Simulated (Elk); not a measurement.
# Sb: the change of interstitial charge with volume per atom

All results are calculated (Elk 11.2.3 patched). All-electron APW+lo DFT of a crystal at fixed atoms; charges and moments inside the muffin-tin spheres and between them, moments signed along the start.

Cell of the first row (space group R-3m, No. 166):
```
CELL_PARAMETERS angstrom
2.10670 1.21630 3.66760
-2.10670 1.21630 3.66760
0.00000 -2.43260 3.66760
ATOMIC_POSITIONS crystal
Sb 0.23364 0.23364 0.23364
Sb 0.76636 0.76636 0.76636
```

Settings of every row: method all-electron APW+lo; functional PBE; relativity scalar; k mesh 8x8x8; filling fermi-dirac; smearing width 0.0272 eV; radius times cutoff 8; density cutoff 16 1/bohr; wave l max 10; potential l max 7; inner l max 3; radial mesh scale 2; empty states per atom 8; radial step 4; loop limit 120; point nuclei yes; added local orbitals none.

Atom:
```csv
element,start moment (sign of the seed field),sphere radius (Å)
Sb,0,1.3388
Sb,0,1.3388
```

Limits: no spin-orbit coupling on heavy atoms.

```csv
row,volume per atom (Å³),interstitial charge (electrons)
1,28.193,4.3095
2,28.493,4.3288
3,28.793,4.3474
4,29.393,4.3829
5,29.693,4.3998
6,29.993,4.4161
7,30.293,4.4319
8,30.593,4.4471
9,31.192,4.4762
10,31.492,4.4901
11,31.792,?
```

Question: what interstitial charge should row 11 give?

Worked fit of interstitial charge. Take t = volume per atom − 30, in Å³. The shown rows have t = -1.807, -1.507, -1.207, -0.607, -0.307, -0.007, 0.293, 0.593, 1.192, 1.492. Least squares give interstitial charge = 4.4165 + 0.053709 × t − 0.002999 × t² electrons; a straight line predicts inner rows, each left out in turn, worse (root mean square 0.0029 against 0.00012 electrons). The rows lie off it by -0.0002, 0.0001, 0.0001, 0.0001, 0.0001, 0.0000, -0.0001, -0.0002, -0.0001, 0.0001. The withheld row has t = 1.792, so the fit gives 4.4165 + 0.053709 × (1.792) − 0.002999 × (1.792)² = 4.5031 electrons.

The calculation gave 4.5035 electrons. The fit lies 0.0004 electrons (0.21 % of the column's range) below it; its largest miss of a shown row is 0.0002 electrons. This row lies beyond the range of the fit.

Time and hardware: 11 timed runs behind this (inputs of 2 atoms) took 35 to 74 s of wall time each (median 40 s), on one thread of Arm Neoverse N1 or Intel Xeon 6975P-C (Granite Rapids), where recorded. Launch command of the longest: `OMP_NUM_THREADS=1 elk`. Some hosts were shared with other jobs.
